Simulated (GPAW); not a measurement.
A run of GPAW 26.7.0 is set up as follows.

The input run.py:

```python
from ase import Atoms
from ase.dft.bandgap import bandgap
from ase.io import write
from ase.units import GPa
from gpaw import GPAW, PW

atoms = Atoms(['In', 'Ga', 'P', 'P'],
              cell=[[2.0273717651, 1.1705036343, 6.6343427726],
                    [-2.0273717651, 1.1705036343, 6.6343427726],
                    [0.0, -2.3410072687, 6.6343427726]],
              scaled_positions=[[0.499753, 0.499753, 0.499753],
                                [0.999781, 0.999781, 0.999781],
                                [0.370042, 0.370042, 0.370042],
                                [0.880425, 0.880425, 0.880425]],
              pbc=True)

calc = GPAW(mode=PW(450),
            xc='LDA',
            kpts={'size': (6, 6, 6), 'gamma': True},
            occupations={'name': 'fermi-dirac', 'width': 0.05},
            nbands=25,
            maxiter=120,
            txt='gpaw.txt')
atoms.calc = calc
energy = atoms.get_potential_energy()
forces = atoms.get_forces()
stress = atoms.get_stress()
calc.write('gs.gpw')
write('result.traj', atoms)
print(f'Energy: {energy:.6f} eV')
print('Forces (eV/A):')
print(forces.round(4))
print('Stress (GPa):', (stress / GPa).round(3))
print('Fermi level:', round(calc.get_fermi_level(), 4), 'eV')
print(f'Gap: {bandgap(calc)[0]:.4f} eV, direct: {bandgap(calc, direct=True)[0]:.4f} eV')
```

Potentials or basis: the program's PAW data sets (release 1.2.1) made for this functional, pw.

Launch:

```console
$ OMP_NUM_THREADS=1 python run.py
```

Question: Predict the band gap on the k mesh.

Answer: 0.39 eV, direct.

Question: Estimate the pressure.

Answer: -4.6 GPa.

Forces on the atoms (eV/Å):
```
In   0.000  0.000 -0.003
Ga   0.000  0.000  0.016
P    0.000  0.000  0.167
P    0.000  0.000 -0.180
```

Caveat: the cutoff is short for stress and forces, so pressures can be off by a GPa or more; spin-orbit coupling is left out, which moves the levels of the heavy elements; the program warned that so skewed a cell can give wrong results. A k mesh can miss the band edges.

Run time: a run of the LDA single point behind this (4 atoms in its input) took 33 s on one thread of Intel Xeon 6975P-C (Granite Rapids). The host was shared with other jobs, which can slow a run.
